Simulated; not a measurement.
Crystal: CuAu3.

```
Au Cu
1.0
     3.98000    0.00000    0.00000
     0.00000    3.98000    0.00000
     0.00000    0.00000    3.98000
Au Cu
3 1
Direct
  0.50000 0.50000 0.00000
  0.50000 0.00000 0.50000
  0.00000 0.50000 0.50000
  0.00000 0.00000 0.00000
```

Base run:

| Quantity | Value |
| --- | --- |
| Program | unnamed code |
| Functional | PBEsol |
| Potentials or basis | all-electron LAPW, scalar-relativistic |
| Cutoff | 244 eV |
| Density cutoff | 975 eV |
| Basis error allowed | 0.002 eV/atom |
| k mesh | 7 × 7 × 7 |
| Occupations | fermi-dirac, width 0.05 eV |
| Spin | no spin polarisation |

Its results: pressure -1.0 GPa.

Problem. The run is repeated on the same cell with these changes: functional from PBEsol to r2SCAN. What comes out?

Solution. Pressure 3.4 GPa.

Not every run made on this cell is shown here.

Of two timed runs behind this (inputs of 4 atoms), the shorter needed 13 s of wall time and the longer 28 s, on 2 threads of AMD EPYC 9R45 (Zen 5) or Arm Neoverse V2. The hosts were shared, so the times are rough. The program was a development build.
